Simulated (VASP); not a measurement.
Write the native input for VASP 6.6.1 that does the following.

```yaml
Task: band structure
Functional: r2SCAN
Potentials_or_basis: VASP PAW PBE potentials, release 64 (Sr_sv, B)
Cutoff: 520 eV
k_mesh: 10 × 10 × 10
Occupations: methfessel-paxton, width 0.1 eV
Spin: no spin polarisation
Further_INCAR_settings: ALGO = Normal; EDIFF = 1e-06; NBANDS = 23
```

The structure of SrB6 lies in POSCAR:

```
SrB6                                    
1.0
    4.1759808686      0.0000000000      0.0000000000
    0.0000000000      4.1759808686      0.0000000000
    0.0000000000      0.0000000000      4.1759808686
  Sr              B             
     1     6
Direct
     0.0000000000000000    0.0000000000000000    0.0000000000000000
     0.5000000000000000    0.5000000000000000    0.2027717211600830
     0.5000000000000000    0.5000000000000000    0.7972282788399170
     0.2027717211600830    0.5000000000000000    0.5000000000000000
     0.7972282788399170    0.5000000000000000    0.5000000000000000
     0.5000000000000000    0.2027717211600830    0.5000000000000000
     0.5000000000000000    0.7972282788399170    0.5000000000000000
```

One way to write it, as run:

INCAR

```
  ALGO = Normal
  EDIFF = 1E-6
  ENCUT = 520
  ISIF = 2
  ISMEAR = 1
  KPAR = 4
  LASPH = T
  LCHARG = F
  LMIXTAU = T
  LREAL = F
  LWAVE = F
  METAGGA = R2SCAN
  NBANDS = 23
  NELM = 80
  PREC = Accurate
  SIGMA = 0.1
```

KPOINTS

```
k-points
0
Gamma
  10 10 10
```

KPOINTS_OPT

```
explicit points
128
Reciprocal
 0.0000000000  0.0000000000  0.0000000000 1
 0.0000000000  0.0555555556  0.0000000000 1
 0.0000000000  0.1111111111  0.0000000000 1
 0.0000000000  0.1666666667  0.0000000000 1
 0.0000000000  0.2222222222  0.0000000000 1
 0.0000000000  0.2777777778  0.0000000000 1
 0.0000000000  0.3333333333  0.0000000000 1
 0.0000000000  0.3888888889  0.0000000000 1
 0.0000000000  0.4444444444  0.0000000000 1
 0.0000000000  0.5000000000  0.0000000000 1
 0.0000000000  0.5000000000  0.0000000000 1
 0.0555555556  0.5000000000  0.0000000000 1
 0.1111111111  0.5000000000  0.0000000000 1
 0.1666666667  0.5000000000  0.0000000000 1
 0.2222222222  0.5000000000  0.0000000000 1
 0.2777777778  0.5000000000  0.0000000000 1
 0.3333333333  0.5000000000  0.0000000000 1
 0.3888888889  0.5000000000  0.0000000000 1
 0.4444444444  0.5000000000  0.0000000000 1
 0.5000000000  0.5000000000  0.0000000000 1
 0.5000000000  0.5000000000  0.0000000000 1
 0.4444444444  0.4444444444  0.0000000000 1
 0.3888888889  0.3888888889  0.0000000000 1
 0.3333333333  0.3333333333  0.0000000000 1
 0.2777777778  0.2777777778  0.0000000000 1
 0.2222222222  0.2222222222  0.0000000000 1
 0.1666666667  0.1666666667  0.0000000000 1
 0.1111111111  0.1111111111  0.0000000000 1
 0.0555555556  0.0555555556  0.0000000000 1
 0.0000000000  0.0000000000  0.0000000000 1
 0.0000000000  0.0000000000  0.0000000000 1
 0.0555555556  0.0555555556  0.0555555556 1
 0.1111111111  0.1111111111  0.1111111111 1
 0.1666666667  0.1666666667  0.1666666667 1
 0.2222222222  0.2222222222  0.2222222222 1
 0.2777777778  0.2777777778  0.2777777778 1
 0.3333333333  0.3333333333  0.3333333333 1
 0.3888888889  0.3888888889  0.3888888889 1
 0.4444444444  0.4444444444  0.4444444444 1
 0.5000000000  0.5000000000  0.5000000000 1
 0.5000000000  0.5000000000  0.5000000000 1
 0.4444444444  0.5000000000  0.4444444444 1
 0.3888888889  0.5000000000  0.3888888889 1
 0.3333333333  0.5000000000  0.3333333333 1
 0.2777777778  0.5000000000  0.2777777778 1
 0.2222222222  0.5000000000  0.2222222222 1
 0.1666666667  0.5000000000  0.1666666667 1
 0.1111111111  0.5000000000  0.1111111111 1
 0.0555555556  0.5000000000  0.0555555556 1
 0.0000000000  0.5000000000  0.0000000000 1
 0.5000000000  0.5000000000  0.0000000000 1
 0.5000000000  0.5000000000  0.0555555556 1
 0.5000000000  0.5000000000  0.1111111111 1
 0.5000000000  0.5000000000  0.1666666667 1
 0.5000000000  0.5000000000  0.2222222222 1
 0.5000000000  0.5000000000  0.2777777778 1
 0.5000000000  0.5000000000  0.3333333333 1
 0.5000000000  0.5000000000  0.3888888889 1
 0.5000000000  0.5000000000  0.4444444444 1
 0.5000000000  0.5000000000  0.5000000000 1
 0.0000000000  0.0000000000  0.0000000000 1
 0.0080023100  0.0000000000  0.0000000000 1
-0.0080023100  0.0000000000  0.0000000000 1
 0.0233400700  0.0000000000  0.0000000000 1
-0.0233400700  0.0000000000  0.0000000000 1
 0.0056584900  0.0056584900  0.0000000000 1
-0.0056584900 -0.0056584900  0.0000000000 1
 0.0165039200  0.0165039200  0.0000000000 1
-0.0165039200 -0.0165039200  0.0000000000 1
 0.0046201400  0.0046201400  0.0046201400 1
-0.0046201400 -0.0046201400 -0.0046201400 1
 0.0134754000  0.0134754000  0.0134754000 1
-0.0134754000 -0.0134754000 -0.0134754000 1
 0.0056584900 -0.0056584900  0.0000000000 1
-0.0056584900  0.0056584900  0.0000000000 1
 0.0165039200 -0.0165039200  0.0000000000 1
-0.0165039200  0.0165039200  0.0000000000 1
 0.5000000000  0.5000000000  0.0000000000 1
 0.5080023100  0.5000000000  0.0000000000 1
 0.4919976900  0.5000000000  0.0000000000 1
 0.5233400700  0.5000000000  0.0000000000 1
 0.4766599300  0.5000000000  0.0000000000 1
 0.5056584900  0.5056584900  0.0000000000 1
 0.4943415100  0.4943415100  0.0000000000 1
 0.5165039200  0.5165039200  0.0000000000 1
 0.4834960800  0.4834960800  0.0000000000 1
 0.5046201400  0.5046201400  0.0046201400 1
 0.4953798600  0.4953798600 -0.0046201400 1
 0.5134754000  0.5134754000  0.0134754000 1
 0.4865246000  0.4865246000 -0.0134754000 1
 0.5056584900  0.4943415100  0.0000000000 1
 0.4943415100  0.5056584900  0.0000000000 1
 0.5165039200  0.4834960800  0.0000000000 1
 0.4834960800  0.5165039200  0.0000000000 1
 0.5000000000  0.5000000000  0.5000000000 1
 0.5080023100  0.5000000000  0.5000000000 1
 0.4919976900  0.5000000000  0.5000000000 1
 0.5233400700  0.5000000000  0.5000000000 1
 0.4766599300  0.5000000000  0.5000000000 1
 0.5056584900  0.5056584900  0.5000000000 1
 0.4943415100  0.4943415100  0.5000000000 1
 0.5165039200  0.5165039200  0.5000000000 1
 0.4834960800  0.4834960800  0.5000000000 1
 0.5046201400  0.5046201400  0.5046201400 1
 0.4953798600  0.4953798600  0.4953798600 1
 0.5134754000  0.5134754000  0.5134754000 1
 0.4865246000  0.4865246000  0.4865246000 1
 0.5056584900  0.4943415100  0.5000000000 1
 0.4943415100  0.5056584900  0.5000000000 1
 0.5165039200  0.4834960800  0.5000000000 1
 0.4834960800  0.5165039200  0.5000000000 1
 0.0000000000  0.5000000000  0.0000000000 1
 0.0080023100  0.5000000000  0.0000000000 1
-0.0080023100  0.5000000000  0.0000000000 1
 0.0233400700  0.5000000000  0.0000000000 1
-0.0233400700  0.5000000000  0.0000000000 1
 0.0056584900  0.5056584900  0.0000000000 1
-0.0056584900  0.4943415100  0.0000000000 1
 0.0165039200  0.5165039200  0.0000000000 1
-0.0165039200  0.4834960800  0.0000000000 1
 0.0046201400  0.5046201400  0.0046201400 1
-0.0046201400  0.4953798600 -0.0046201400 1
 0.0134754000  0.5134754000  0.0134754000 1
-0.0134754000  0.4865246000 -0.0134754000 1
 0.0056584900  0.4943415100  0.0000000000 1
-0.0056584900  0.5056584900  0.0000000000 1
 0.0165039200  0.4834960800  0.0000000000 1
-0.0165039200  0.5165039200  0.0000000000 1
```

Potentials or basis: VASP PAW PBE potentials, release 64 (Sr_sv, B).

Run with:

```sh
$ cat potpaw_PBE.64/Sr_sv/POTCAR potpaw_PBE.64/B/POTCAR > POTCAR
$ mpirun -np 4 vasp_std > vasp.out
```

It gave:

```json
{
  "Pressure": "1.6 GPa",
  "Largest force": "0.097 eV/Å",
  "Band gap along the path": "none (metal or under the smearing width)"
}
```

Caveat: the PAW data sets were made with another functional, which shifts forces and pressure a little.

It took 96 s on 4 MPI ranks on Intel(R) Xeon(R) 6975P-C (Granite Rapids) (shared host), peak memory 0.26 GiB a rank.
